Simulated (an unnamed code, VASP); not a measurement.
One calculation of Al, two programs

```
CELL_PARAMETERS angstrom
-1.61751 1.61751 1.61751
1.61751 -1.61751 1.61751
3.23502 3.23502 0.00000
ATOMIC_POSITIONS crystal
Al 0.00000 0.00000 0.00000
Al 0.50000 0.50000 0.50000
```

Alike in both runs: task single point; functional PBE; k mesh 20 × 20 × 12; occupations gaussian, width 0.15 eV; no spin polarisation.

|  | VASP | unnamed code |
| --- | --- | --- |
| version | VASP 6.6.1 | unnamed code |
| potentials or method | VASP PAW PBE potentials, release 64 (Al) | scalar-relativistic, plane waves, PAW |
| plane-wave cutoff (eV) | 520 | 420 |
| valence electrons in the cell | 6 | 6 |

|  | VASP | unnamed code | unnamed code less VASP |
| --- | --- | --- | --- |
| gap on the k mesh at the Fermi level (eV) | none | none | - |
| pressure (GPa) | 0.0 | 0.0 | +0.02 |

A gap of «none» marks a metal or a gap that the smearing closes.

Caveats: the run breaks the cell's symmetry a little (VASP).

Time and hardware:

|  | VASP | unnamed code |
| --- | --- | --- |
| wall time | not given | 9.1 s |
| run on | 1 core | 1 thread |
| processor | Intel Xeon Platinum 8488C (Sapphire Rapids) | Intel Xeon Platinum 8488C (Sapphire Rapids) |
| launch command | `mpirun -np 1 vasp_std > vasp.out` | `dft run input.yaml --threads 1 --pin off --max-ram 2048MiB --backend cpu --events-out ev --progress --plain --runs-dir out` |

Each time is that of a single run on a shared host, so it is rough. A time includes anything else that the run computed. The unnamed code was a development build. These times show the scale of the cost.
